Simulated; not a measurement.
Computed with an electronic-structure code, DFT PBEsol, scalar-relativistic, plane waves, PAW.

Settings: cutoff 420 eV, Γ-centred mesh 9×9×9 on the computed 4-atom cell, Gaussian smearing of 0.05 eV; no spin polarisation.

Structure with the computed forces (eV/Å) in the last three columns:

```xyz
4
Lattice="2.2142 1.2784 6.7946 -2.2142 1.2784 6.7946 0.0000 -2.5567 6.7946" Properties=species:S:1:pos:R:3:forces:R:3 pbc="T T T" pressure_GPa=4.07
Sn    0.0000    0.0000   10.2301    0.0000    0.0000   -0.8460
Te    0.0000    0.0000    5.3565    0.0000    0.0000   -2.2480
Pb    0.0000    0.0000   -0.0901    0.0000    0.0000    1.8340
Se    0.0000    0.0000   15.0791    0.0000    0.0000    1.2600
```

Stress tensor (GPa, compression positive):

```
4.46 0.00 0.00
0.00 4.46 0.00
0.00 0.00 3.30
```

Spin–orbit coupling is left out, which can shift energies with elements as heavy as these.

Cost: the PBEsol single point behind this (4 atoms in its input) needed 42 s (wall time) on one thread (processor not recorded). The program was a development build.
